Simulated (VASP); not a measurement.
# MgO2 (Pa-3) in VASP: notebook

Aim: see how the results for MgO2 move with the level of theory and the settings. Levels: BLYP, PW91, AM05, PBE. Tasks: relaxation of cell and atoms, single point.

Program: VASP 6.6.1. These are calculated values, not measurements. Logs are shortened: lines on timing, memory, paths and dates and some standing lists are left out, and cuts for length are marked.

## (1) The crystal as given

It takes space group Pa-3 (No. 205, cubic). Conventional cell: a = 4.829 Å, b = 4.829 Å, c = 4.829 Å, α = 90.00°, β = 90.00°, γ = 90.00°. Mg (site symmetry -3) is surrounded by 6 O at 2.07 Å. O (site symmetry 3) is surrounded by 1 O at 1.50 Å.

The cell is a database's computed one.

## (2) Relaxation of cell and atoms, BLYP

Contents of INCAR:

```
PREC     = Accurate       # precision mode
ENCUT    = 600            # plane-wave cutoff, eV
EDIFF    = 1E-6           # SCF threshold, eV
ISMEAR   = -1             # smearing method
SIGMA    = 0.05           # smearing width, eV
LREAL    = F              # projectors in reciprocal space
LASPH    = T              # aspherical terms in the spheres
NELM     = 60             # most SCF steps
ALGO     = Normal         # electronic algorithm
ISIF     = 3              # what is computed and relaxed
LWAVE    = F              # write WAVECAR
LCHARG   = F              # write CHGCAR
GGA      = B5             # functional
ALDAX    = 1.0          
AGGAX    = 1.0          
AGGAC    = 1.0          
ALDAC    = 0.0          
IBRION   = 2              # ionic algorithm
NSW      = 60             # ionic steps
EDIFFG   = -0.01          # ionic threshold
```

Contents of KPOINTS:

```
regular mesh
0
Gamma
  6 6 6
```

Contents of POSCAR:

```
MgO2
1.0
    4.8286124700      0.0000000000      0.0000000000
    0.0000000000      4.8286124700      0.0000000000
    0.0000000000      0.0000000000      4.8286124700
Mg O
4 8
Direct
    0.0000000000      0.0000000000      0.0000000000
    0.5000000000      0.0000000000      0.5000000000
    0.5000000000      0.5000000000      0.0000000000
    0.0000000000      0.5000000000      0.5000000000
    0.5894244400      0.9105755600      0.0894244400
    0.9105755600      0.0894244400      0.5894244400
    0.0894244400      0.5894244400      0.9105755600
    0.4105755600      0.4105755600      0.4105755600
    0.5894244400      0.5894244400      0.5894244400
    0.9105755600      0.4105755600      0.0894244400
    0.0894244400      0.9105755600      0.4105755600
    0.4105755600      0.0894244400      0.9105755600
```

Potentials or basis: VASP PAW PBE potentials, release 64 (Mg, O).

Started as:

```
cat potpaw_PBE.64/Mg/POTCAR potpaw_PBE.64/O/POTCAR > POTCAR
mpirun -np 1 vasp_std > vasp.out
```

OUTCAR:

```text
PREC = Accurate
   ENCUT = 600
   EDIFF = 1E-6
   ISMEAR = -1
   LREAL = F
   LASPH = T
   NELM = 60
   ISIF = 3
   GGA = B5
   IBRION = 2
   NSW = 60
   EDIFFG = -0.01

 ion  position               nearest neighbor table
   1  0.000  0.000  0.000-   5 2.07   6 2.07   7 2.07  10 2.07  11 2.07  12 2.07   2 3.41   3 3.41
                             4 3.41   2 3.41   4 3.41   3 3.41   4 3.41   4 3.41   2 3.41   3 3.41
   2  0.500  0.000  0.500-   5 2.07   6 2.07   8 2.07   9 2.07  11 2.07  12 2.07   1 3.41   3 3.41
                             4 3.41   1 3.41   3 3.41   3 3.41   4 3.41   3 3.41   1 3.41   4 3.41
   3  0.500  0.500  0.000-   5 2.07   7 2.07   8 2.07   9 2.07  10 2.07  12 2.07   1 3.41   2 3.41
                             4 3.41   2 3.41   4 3.41   1 3.41   2 3.41   2 3.41   1 3.41   4 3.41
   4  0.000  0.500  0.500-   6 2.07   7 2.07   8 2.07   9 2.07  10 2.07  11 2.07   1 3.41   2 3.41
                             3 3.41   1 3.41   3 3.41   1 3.41   2 3.41   1 3.41   2 3.41   3 3.41
   5  0.589  0.911  0.089-  12 1.50   2 2.07   3 2.07   1 2.07
   6  0.911  0.089  0.589-  11 1.50   2 2.07   4 2.07   1 2.07
   7  0.089  0.589  0.911-  10 1.50   3 2.07   4 2.07   1 2.07
   8  0.411  0.411  0.411-   9 1.50   3 2.07   4 2.07   2 2.07
   9  0.589  0.589  0.589-   8 1.50   3 2.07   4 2.07   2 2.07
  10  0.911  0.411  0.089-   7 1.50   3 2.07   4 2.07   1 2.07
  11  0.089  0.911  0.411-   6 1.50   2 2.07   4 2.07   1 2.07
  12  0.411  0.089  0.911-   5 1.50   2 2.07   3 2.07   1 2.07

  LATTYP: Found a simple cubic cell.
 ALAT       =     4.8286124700

  Lattice vectors:

 A1 = (   4.8286124700,   0.0000000000,   0.0000000000)
 A2 = (   0.0000000000,   4.8286124700,   0.0000000000)
 A3 = (   0.0000000000,   0.0000000000,   4.8286124700)

Analysis of symmetry for initial positions (statically):
=====================================================================
 Subroutine PRICEL returns:
 Original cell was already a primitive cell.

 Routine SETGRP: Setting up the symmetry group for a
 simple cubic supercell.

 Subroutine GETGRP returns: Found 24 space group operations
 (whereof  6 operations were pure point group operations)
 out of a pool of 48 trial point group operations.

The static configuration has the point symmetry S_6 .
 The point group associated with its full space group is T_h .

Analysis of symmetry for dynamics (positions and initial velocities):
=====================================================================
 Subroutine PRICEL returns:
 Original cell was already a primitive cell.

 Routine SETGRP: Setting up the symmetry group for a
 simple cubic supercell.

 Subroutine GETGRP returns: Found 24 space group operations
[... 117 lines left out ...]
   ISPIN  =      1    spin polarized calculation?
   LNONCOLLINEAR =      F non collinear calculations
   LSORBIT =      F    spin-orbit coupling
   LASPH  =      T    aspherical Exc in radial PAW
   ENCUT  =  600.0 eV  44.10 Ry    6.64 a.u.   9.64  9.64  9.64*2*pi/ulx,y,z
   NELM   =     60;   NELMIN=  2; NELMDL= -5     # of ELM steps
   EDIFF  = 0.1E-05   stopping-criterion for ELM
   LREAL  =      F    real-space projection
   EDIFFG = -.1E-01   stopping-criterion for IOM
   NSW    =     60    number of steps for IOM
   IBRION =      2    ionic relax: 0-MD 1-quasi-New 2-CG
   NFREE  =      1    steps in history (QN), initial steepest desc. (CG)
   ISIF   =      3    stress and relaxation
   ISYM   =      2    0-nonsym 1-usesym 2-fastsym
   POTIM  = 0.5000    time-step for ionic-motion
   TEBEG  =    0.0;   TEEND  =   0.0 temperature during run
   PSTRESS=    0.0 pullay stress
   NELECT =      56.0000    total number of electrons
   NUPDOWN=      -1.0000    fix difference up-down
   EMIN   =  10.00;   EMAX   =-10.00  energy-range for DOS
   EFERMI =   0.00;   METHOD = LEGACY
   ISMEAR =    -1;   SIGMA  =   0.05  broadening in eV -4-tet -1-fermi 0-gaus
   EFERMI_NEDOS =   21; number of points for ismear=-14 and -15
   IALGO  =     38    algorithm
   IMIX   =      4    mixing-type and parameters
     AMIX     =   0.40;   BMIX     =  1.00
     AMIX_MAG =   1.60;   BMIX_MAG =  1.00
  volume/ion in A,a.u.               =       9.38        63.31
  Fermi-wavevector in a.u.,A,eV,Ry     =   1.297125  2.451211 22.892254  1.682533
  Thomas-Fermi vector in A             =   2.428537
   LORBIT       =      0    0 simple, 1 ext, 2 COOP (PROOUT), +10 PAW based schemes
   GGA     = B5    functional components
   LHFCALC =     F    Hartree Fock is set to
   AEXX    =    0.0000 exact exchange contribution
   IVDW    =     0    specifies the selected vdW correction
   LEPSILON=     F    determine dielectric tensor
   LRPA    =     F    only Hartree local field effects (RPA)
 conjugate gradient relaxation of ions
 non-spin polarized calculation
  energy-cutoff  :      600.00
  volume of cell :      112.58
 maximum number of plane-waves:      3840
 NGX is ok and might be reduce to    40
   NGX = 19   NGY = 19   NGZ = 19

--------------------------------------- Ionic step        1  -------------------------------------------

 number of electron      55.9999988 magnetization

 Free energy of the ion-electron system (eV)
  ---------------------------------------------------
  ext. energy  EPLUGINS =         0.00000000
  ---------------------------------------------------
  free energy    TOTEN  =       -63.18071906 eV

  energy without entropy =      -63.18071906  energy(sigma->0) =      -63.18071906

------------------------ aborting loop because EDIFF is reached ----------------------------------------

  FORCE on cell =-STRESS in cart. coord.  units (eV):
  Direction    XX          YY          ZZ          XY          YZ          ZX
  --------------------------------------------------------------------------------------
  -------------------------------------------------------------------------------------
  Total        6.2315689      6.2315689      6.2315689     -0.0000000      0.0000000     -0.0000000
  in kB       88.6831130     88.6831130     88.6831130     -0.0000000      0.0000000     -0.0000000
  external PRESSURE =      88.6831130 kB  Pullay stress =       0.0000000 kB
[... 263 lines left out ...]
--------------------------------------- Ionic step        7  -------------------------------------------

 number of electron      55.9999977 magnetization

 Free energy of the ion-electron system (eV)
  ---------------------------------------------------
  ext. energy  EPLUGINS =         0.00000000
  ---------------------------------------------------
  free energy    TOTEN  =       -63.36476670 eV

  energy without entropy =      -63.36476670  energy(sigma->0) =      -63.36476670

 E-fermi :   3.7492     XC(G=0): -10.1098

 val. band max:        2.6580095653   @ k =   0.0000   0.0000   0.0000
 cond. band min:       6.3335117002   @ k =   0.3333   0.1667   0.1667
 fundamental gap:      3.6755021349
 Fermi energy:         3.7492371599

 k-point     1 :       0.0000    0.0000    0.0000
  band No.  band energies     occupation
      1     -17.7134      2.00000
      2     -16.9648      2.00000
      3     -16.9648      2.00000
      4     -16.9648      2.00000
      5     -11.9300      2.00000
      6     -11.9300      2.00000
[... 940 lines left out ...]
  FREE ENERGIE OF THE ION-ELECTRON SYSTEM (eV)
  ---------------------------------------------------
  free  energy   TOTEN  =       -63.3647667031 eV

  energy  without entropy=      -63.3647667030  energy(sigma->0) =      -63.36476670

 reached required accuracy - stopping structural energy minimisation
```

OSZICAR:

```text
N       E                     dE             d eps       ncg     rms          rms(c)
DAV:   1     0.385824273431E+03    0.38582E+03   -0.33124E+04  1704   0.169E+03
DAV:   2    -0.454768977927E+02   -0.43130E+03   -0.42319E+03  2197   0.340E+02
DAV:   3    -0.693126419905E+02   -0.23836E+02   -0.23703E+02  1985   0.891E+01
DAV:   4    -0.695267629412E+02   -0.21412E+00   -0.21382E+00  1941   0.905E+00
[... 56 lines left out ...]
DAV:   1    -0.633651211195E+02   -0.35014E-03   -0.16986E-02  1686   0.856E-01    0.136E-01
DAV:   2    -0.633647793855E+02    0.34173E-03   -0.13950E-03  1794   0.210E-01    0.332E-02
DAV:   3    -0.633647681976E+02    0.11188E-04   -0.74657E-05  1938   0.431E-02    0.988E-03
DAV:   4    -0.633647669382E+02    0.12593E-05   -0.70917E-06  1599   0.162E-02    0.471E-03
DAV:   5    -0.633647667031E+02    0.23515E-06   -0.21942E-06   885   0.815E-03
   7 F= -.63364767E+02 E0= -.63364767E+02  d E =0.445108E-05
```

Wall time 15 min (1 thread of AMD EPYC 7R43 (Zen 3), shared host); peak memory 0.25 GiB.

Results:

```yaml
Free_energy: -63.3648 eV
Relaxed_volume: 9.93 Å³/atom
Relaxed_cell: a = 4.921 Å, b = 4.921 Å, c = 4.921 Å, α = 90.00°, β = 90.00°, γ = 90.00°
Space_group_after_relaxing_to_0.05_Å: Pa-3 (No. 205)
Energy_gained_by_relaxing: 15.3 meV/atom
Ionic_steps: 7
Pressure_after_relaxing: 0.1 GPa
Largest_force_after_relaxing: 0.006 eV/Å
Band_gap_on_the_k_mesh: 3.68 eV, indirect (least direct gap 3.78 eV)
```

Forces on the atoms (eV/Å):
```
Mg   0.000  0.000  0.000
Mg   0.000  0.000  0.000
Mg   0.000  0.000  0.000
Mg   0.000  0.000  0.000
O    0.004 -0.004  0.004
O   -0.004  0.004  0.004
O    0.004  0.004 -0.004
O   -0.004 -0.004 -0.004
O    0.004  0.004  0.004
O   -0.004 -0.004  0.004
O    0.004 -0.004 -0.004
O   -0.004  0.004 -0.004
```

The path:
```tsv
step	energy change (eV)	largest force (eV/Å)	pressure (GPa)	volume (Å³)
1	0.0000	0.5395	8.87	112.58
2	-0.0810	0.8613	-3.26	121.26
3	-0.1600	0.3629	1.34	117.49
4	-0.1832	0.0597	-0.34	119.67
5	-0.1841	0.0104	-0.09	119.32
6	-0.1841	0.0169	-0.09	119.29
7	-0.1840	0.0063	0.10	119.15
```

Final structure:
```
CELL_PARAMETERS angstrom
4.92078 0.00000 0.00000
0.00000 4.92078 0.00000
0.00000 0.00000 4.92078
ATOMIC_POSITIONS crystal
Mg 0.00000 0.00000 0.00000
Mg 0.50000 0.00000 0.50000
Mg 0.50000 0.50000 0.00000
Mg 0.00000 0.50000 0.50000
O 0.58989 0.91011 0.08989
O 0.91011 0.08989 0.58989
O 0.08989 0.58989 0.91011
O 0.41011 0.41011 0.41011
O 0.58989 0.58989 0.58989
O 0.91011 0.41011 0.08989
O 0.08989 0.91011 0.41011
O 0.41011 0.08989 0.91011
```

Caveat: the PAW data sets were made with another functional, which shifts forces and pressure a little.

(Continued in part 2 of 2.)
